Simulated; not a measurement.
**What moves the pressure of HgPt?**

```xyz
2
Lattice="3.0237 0.0000 0.0000 0.0000 3.0237 0.0000 0.0000 0.0000 3.9877" Properties=species:S:1:pos:R:3 pbc="T T T"
Hg    0.0000    0.0000    0.0000
Pt    1.5118    1.5118    1.9938
```

Atoms are numbered in the order listed.

Conventional cell: a = 3.024 Å, b = 3.024 Å, c = 3.988 Å, α = 90.00°, β = 90.00°, γ = 90.00°. Around Hg (atom 1) lie 8 Pt at 2.92 Å and 4 Hg at 3.02 Å. Pt (atom 2) has 8 Hg at 2.92 Å and 4 Pt at 3.02 Å as nearest neighbours.

Structure from Materials Project entry mp-623 (possibly hypothetical), not relaxed further.

Theory: DFT, PBE, all-electron LAPW, scalar-relativistic.

The runs use a Γ-centred 12×12×9 k mesh, Fermi–Dirac smearing of 0.05 eV, basis error target 1 meV/atom, no spin polarisation.

Spin–orbit coupling is off unless a change turns it on.

In this reference run the pressure is -1.3 GPa (positive in compression). Each change below is made alone, on the same k mesh, with fractional coordinates held unless an atom is moved; x, y and z are the Cartesian axes.

Problem. Order the changes by the shift of the pressure, most negative first.
A. functional lda
B. functional r2scan
C. volume scaled by 1.025
D. volume scaled by 0.975
E. functional pbesol
F. spin-orbit coupling on

Solution. A (-11.8 GPa), E (-7.8 GPa), B (-3.9 GPa), C (-3.2 GPa), F (-0.9 GPa), D (+3.8 GPa).

Time and hardware: 7 timed runs behind this (inputs of 2 atoms) needed 30 s to 32 min of wall time each (median 2.1 min), on one thread of Arm Neoverse N1 or Intel Xeon 6975P-C (Granite Rapids). Launch command: `dft run input.yaml --threads 1 --pin off --max-ram 2048MiB --backend cpu --events-out ev --progress --plain --runs-dir out`. The hosts were shared, and the program was a development build.
